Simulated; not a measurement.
MgO2 under changes of volume

One of the cells (10.390 Å³/atom); the others are scaled copies at fixed shape and fractional positions:

```xyz
3
Lattice="1.6048 0.9265 3.4940 -1.6048 0.9265 3.4940 0.0000 -1.8530 3.4940" Properties=species:S:1:pos:R:3 pbc="T T T"
Mg    0.0000    0.0000    0.0000
O     0.0000    0.0000    5.9874
O     0.0000    0.0000    4.4945
```

The cell comes from a database or a generator and needn't be the stable form of this composition.

| Property | Result |
| --- | --- |
| Program | unnamed code |
| Functional | r2SCAN |
| Potentials or basis | all-electron LAPW, scalar-relativistic |
| Cutoff | 553 eV (chosen from the basis error) |
| Basis error allowed | 0.002 eV/atom |
| k mesh | 10 × 10 × 10 |
| Occupations | fermi-dirac, width 0.05 eV |
| Spin | no spin polarisation |

| volume (Å³/atom) | energy over the lowest point (meV/atom) | pressure (GPa) | gap on the mesh (eV) | largest force (eV/Å) |
| --- | --- | --- | --- | --- |
| 9.766 | ? | ? | ? | ? |
| 9.974 | 0.00 | 0.2 | 3.20 | 0.050 |
| 10.182 | 1.69 | -2.7 | 3.07 | 0.054 |
| 10.390 | 6.93 | -5.3 | 2.94 | 0.151 |
| 10.598 | 15.38 | -7.7 | 2.82 | 0.242 |
| 10.805 | 26.70 | -9.8 | 2.70 | 0.327 |
| 11.013 | 40.62 | -11.7 | 2.59 | 0.407 |

Problem. What does the run at 9.766 Å³/atom give?

Solution. Energy over the lowest point 2.28 meV/atom; pressure 3.4 GPa; gap on the mesh 3.34 eV; largest force 0.162 eV/Å.

Worked out: A Birch-Murnaghan fit of order 3 (a polynomial in V^(-2/3)) to the other rows has its minimum at 9.99 Å³/atom with B0 = V·E''(V) = 146 GPa and B' = 4.1 at fixed shape and positions, which overstates the stiffness. It gives 2.29 meV/atom at 9.766 Å³/atom, against the run's 2.28, and -dE/dV = 3.4 GPa, against 3.4. A straight line through the other rows of the gap, of slope -6.17 eV per unit of ln V (its deformation potential), extrapolates to 3.33 eV, against the run's 3.34.

Energies are extrapolated to zero smearing.

A mesh can miss the band edges.

Time and hardware: 7 timed runs behind this (r2SCAN single point; inputs of 3 atoms) took 22 to 23 s of wall time each (median 22 s), on 2 threads of Arm Neoverse V1. Launch command: `dft run input.yaml --threads 2 --pin off --max-ram 6144MiB --backend cpu --events-out ev --progress --plain --runs-dir out`. The hosts were shared with other jobs. The program was a development build.
